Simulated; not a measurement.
**CaF2: two-dimensional strain map**

Computed with an electronic-structure code, DFT r2SCAN, scalar-relativistic, plane waves, PAW. Settings: plane waves to 500 eV, k-mesh 8×8×8 (Γ-centred), Gaussian smearing 0.05 eV. No spin polarisation. Energies are free energies at this smearing, counted from the undisturbed cell; pressure is positive in compression.

The starting cell (as given, not relaxed at this level; it stands at -1.1 GPa):

```
Ca F
1.0
     0.00000    2.73125    2.73125
     2.73125    0.00000    2.73125
     2.73125    2.73125    0.00000
Ca F
1 2
Direct
  0.00000 0.00000 0.00000
  0.25000 0.25000 0.25000
  0.75000 0.75000 0.75000
```

The cell is strained by p along both x and y and by q along z, fractional coordinates fixed. Points are written (p, q).

p was sampled at -0.080, -0.040, 0.000, 0.040, 0.080 and q at -0.080, -0.040, 0.000, 0.040, 0.080.

Task: Where on the computed points is the energy highest, and how high?

Result: At (-0.080, -0.080): 257.3 meV/atom.

Task: Away from (0, 0), which computed point is lowest?

Result: (0.000, -0.040): 8.1 meV/atom.

The map, in meV/atom:

| p \ q | -0.080 | -0.040 | 0.000 | 0.040 | 0.080 |
| --- | --- | --- | --- | --- | --- |
| -0.080 | 257.3 | 173.1 | 124.5 | 106.3 | 114.6 |
| -0.040 | 104.4 | 48.8 | 24.0 | 25.0 | 48.4 |
| 0.000 | 43.4 | 8.1 | 0.0 | 14.4 | 48.0 |
| 0.040 | 51.8 | 30.4 | 33.5 | 56.6 | 96.5 |
| 0.080 | 112.1 | 99.8 | 110.0 | 138.2 | 181.5 |

Timing: 25 of the runs behind this (r2SCAN single point; inputs of 3 atoms) took 2.6 to 11 s of wall time each (median 7.5 s), on one thread of Arm Neoverse V2 or Intel Xeon at 2.5 GHz (Skylake/Cascade Lake). Launch command: `dft run input.yaml --threads 1 --pin off --max-ram 2560MiB --backend cpu --events-out ev --progress --plain --runs-dir out`. The hosts were shared with other jobs. The program was a development build.
